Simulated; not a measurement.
**BaAlH5, one structure, two calculations**

Cell: a Materials Project structure (computed, not necessarily an observed phase), taken as it stands.

Space group Pna2_1 (No. 33); a = 9.2317, b = 7.0613, c = 5.1020 Å.

| site | Wyckoff | site symmetry | x | y | z |
| --- | --- | --- | --- | --- | --- |
| Ba | 4a | 1 | 0.8135 | 0.3450 | 0.2541 |
| Al | 4a | 1 | 0.4598 | 0.6532 | 0.2288 |
| H9 | 4a | 1 | 0.4931 | 0.5507 | 0.9105 |
| H13 | 4a | 1 | 0.9174 | 0.6582 | 0.0252 |
| H17 | 4a | 1 | 0.9226 | 0.7134 | 0.5003 |
| H21 | 4a | 1 | 0.1404 | 0.8055 | 0.2335 |
| H25 | 4a | 1 | 0.7951 | 0.9548 | 0.2144 |

One atom of each set is listed.

First run. Level of theory: DFT, PBE, plane waves and PAW, scalar-relativistic, 420 eV cutoff, Γ-centred 3×4×6 k-points, Fermi–Dirac smearing 0.02 eV.

| site | V_zz (10²¹ V/m²) | η |
| --- | --- | --- |
| Ba | -2.50 | 0.75 |
| Al | -1.55 | 0.25 |
| H9 | 0.97 | 0.12 |
| H13 | 0.56 | 0.08 |
| H17 | 0.62 | 0.22 |
| H21 | 0.64 | 0.20 |
| H25 | 0.63 | 0.21 |

Second run. The same atoms and settings, except that the functional is r2SCAN and the cutoff is 500 eV.

Task: Given the first result, estimate the second.

Result: 

```
site   V_zz     η  change of V_zz
  Ba  -2.69  0.69           -0.19
  Al  -1.60  0.24           -0.05
  H9   0.97  0.12            0.00
 H13   0.56  0.09            0.00
 H17   0.61  0.22           -0.01
 H21   0.64  0.21            0.00
 H25   0.62  0.22           -0.01
```

The largest change of V_zz is on Ba, from -2.50 to -2.69. In per cent, |V_zz| changes by +8 on Ba, +3 on Al, -1 to 0 on H (all sites that start above 0.5).

Without spin–orbit coupling (the program notes it for Ba) the gradients can shift by some per cent, and by up to a factor of two, as the program warns.
For the second run: With these PAW files V_zz is typically within 2 to 3 % of all-electron values, but misses above 10 % occur on Al.

Run times: of two timed runs behind this (inputs of 28 atoms), the shorter needed 68 s of wall time and the longer 1.9 min, on one thread of Intel Xeon Platinum 8259CL (Skylake/Cascade Lake). Launch command: `dft run input.yaml --threads 1 --pin off --max-ram 2560MiB --backend cpu --events-out ev --progress --plain --runs-dir out`. The hosts were shared, and the program was a development build.
